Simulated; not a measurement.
# All-electron card of NbIr₃

```xyz
4
Lattice="3.8900 0.0000 0.0000 0.0000 3.8900 0.0000 0.0000 0.0000 3.8900" Properties=species:S:1:pos:R:3 pbc="T T T"
Nb    0.0000    0.0000    0.0000
Ir    0.0000    1.9450    1.9450
Ir    1.9450    0.0000    1.9450
Ir    1.9450    1.9450    0.0000
```

Atom numbers follow the list: Nb1, Ir2, Ir3, Ir4.

The cell comes from COD entry 1538111, which wasn't checked; take it as a given geometry.

No spin–orbit coupling, which matters for the heavy atoms here.

Levels of theory: DFT, PBE, all-electron LAPW, scalar-relativistic; DFT, PBE, PAW with the program's default frozen-core files, scalar-relativistic.

For LAPW: a Γ-centred 9×9×9 k mesh, Fermi–Dirac smearing of 0.03 eV, basis error target 1 meV/atom, no spin polarisation. PAW takes a cutoff of 420 eV at this cell. The runs share mesh, smearing and spin set-up. Values come from LAPW unless marked.

```
Pressure at this cell                             : 7.98 GPa
Band gap                                          : none: bands cross the Fermi level, a metal
Density of states at the Fermi level (0.2 eV bin) : 1.45 states/eV per cell
Volume per atom                                   : 99.3 bohr³
```

Task: Give the computed value. Bader charges (from the PAW run).

Result: Nb1 +1.56, Ir2 -0.52 e.

Task: Predict this quantity. Löwdin charges (with 0.61 e of the cell spilling out of the atomic basis, so their sizes and signs hang on that basis).

Result: Nb1 -0.13, Ir2 0.25 e.

Of two timed runs behind this (inputs of 4 atoms), the shorter needed 33 s of wall time and the longer 2.8 min, on one thread of Arm Neoverse V1. Launch command: `dft run input.yaml --threads 1 --pin off --max-ram 3072MiB --backend cpu --events-out ev --progress --plain --runs-dir out`. The hosts were shared with other jobs. The program was a development build.
